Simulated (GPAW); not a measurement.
Runs of GPAW 26.7.0 on CuAu. It takes space group P4/mmm (No. 123, tetragonal). Conventional cell: a = 2.811 Å, b = 2.811 Å, c = 3.685 Å, α = 90.00°, β = 90.00°, γ = 90.00°. Au (site symmetry 4/mmm) is surrounded by 8 Cu at 2.71 Å and 4 Au at 2.81 Å. Around Cu (site symmetry 4/mmm) lie 8 Au at 2.71 Å and 4 Cu at 2.81 Å. 

```csv
task,level,potentials or basis,cell,k mesh,cutoff (eV),band path,band points,convergence,supercell,supercell k mesh,gap on the mesh (eV),pressure (GPa),V0 of scaled cells (Å³/atom),relaxed volume (Å³/atom),B0 (GPa)
band structure,LDA,"the program's PAW data sets (release 1.2.1) made for this functional, pw",as given,9 × 9 × 7,600,"GXMGZRAZ,XR,MA",100,-,-,-,-,(d),-,-,-
equation of state,PBE,"GPAW PAW data sets (gpaw-data 1.2.1), pw",as given,9 × 9 × 7,600,-,-,-,-,-,-,-,15.19,-,139
phonons,PBE,"GPAW PAW data sets (gpaw-data 1.2.1), pw",relaxed,7 × 7 × 5,510,-,-,density=1e-06 eigenstates=1e-09,1 × 1 × 1,7 × 7 × 5,none,0.0,-,-,-
relaxation of cell and atoms,PBEsol+D3(BJ),"PAW data sets generated in the run's folder for this functional, pw",relaxed,9 × 9 × 7,600,-,-,density=1e-05 forces=0.0001,-,-,none,-0.1,-,13.90,-
relaxation of cell and atoms,PBEsol+D3(BJ)+ATM,"PAW data sets generated in the run's folder for this functional, pw",relaxed,9 × 9 × 7,600,-,-,density=1e-05 forces=0.0001,-,-,none,-0.1,-,14.06,-
relaxation of cell and atoms,PBEsol,"PAW data sets generated in the run's folder for this functional, pw",relaxed,9 × 9 × 7,600,-,-,density=1e-05 forces=0.0001,-,-,none,0.0,-,14.42,-
single point,PBE,"GPAW PAW data sets (gpaw-data 1.2.1), pw",as given,9 × 9 × 7,600,-,-,-,-,-,none,6.5,-,-,-
equation of state,LDA,"the program's PAW data sets (release 1.2.1) made for this functional, pw",as given,9 × 9 × 7,600,-,-,-,-,-,-,-,(a),-,191
equation of state,PBEsol,"PAW data sets generated in the run's folder for this functional, pw",as given,9 × 9 × 7,600,-,-,-,-,-,-,-,(c),-,170
relaxation of cell and atoms,PBEsol+D4,"PAW data sets generated in the run's folder for this functional, pw",relaxed,9 × 9 × 7,600,-,-,density=1e-05 forces=0.0001,-,-,none,-0.1,-,14.15,-
relaxation of cell and atoms,PBEsol+D3,"PAW data sets generated in the run's folder for this functional, pw",relaxed,9 × 9 × 7,600,-,-,density=1e-05 forces=0.0001,-,-,none,-0.1,-,14.03,-
band structure,PBEsol,"PAW data sets generated in the run's folder for this functional, pw",as given,9 × 9 × 7,600,"GXMGZRAZ,XR,MA",100,-,-,-,-,(b),-,-,-
```

Alike in all rows: no spin polarisation; smearing fermi-dirac 0.05 eV.

**Question.** Estimate the missing entries.

**Answer.** (a) 14.00; (b) -1.5; (c) 14.44; (d) -6.8.

Caveats: the real-space grid changes only in steps as the cell moves (some runs); pairwise dispersion overbinds metals, which lowers pressure and volume (some runs); the cell was scaled at fixed shape and fractional positions, which overstates the stiffness of a crystal with free parameters, most of all of layers and chains (some runs); the cutoff is short for stress and forces, so pressures can be off by a GPa or more (some runs).

A k mesh can miss the band edges, and the runs leave out spin-orbit coupling on Au.

A gap of «none» marks a metal or a gap under the smearing width.

Not every run made on this cell is shown here.

Time and hardware: 12 timed runs behind this took 24 s to 3 min of wall time each (median 2.6 min), on one thread of AMD EPYC 7R43 (Zen 3) or Arm Neoverse V1. Of these: PBE single point, 24 s; LDA band structure, 52 s; PBEsol+D3 cell relaxation, 2.4 min; PBEsol+D3(BJ) cell relaxation, 2.7 min; LDA equation of state, 2.8 min; PBEsol equation of state, 3 min. This isn't a like-for-like benchmark. The hosts were shared with other jobs.
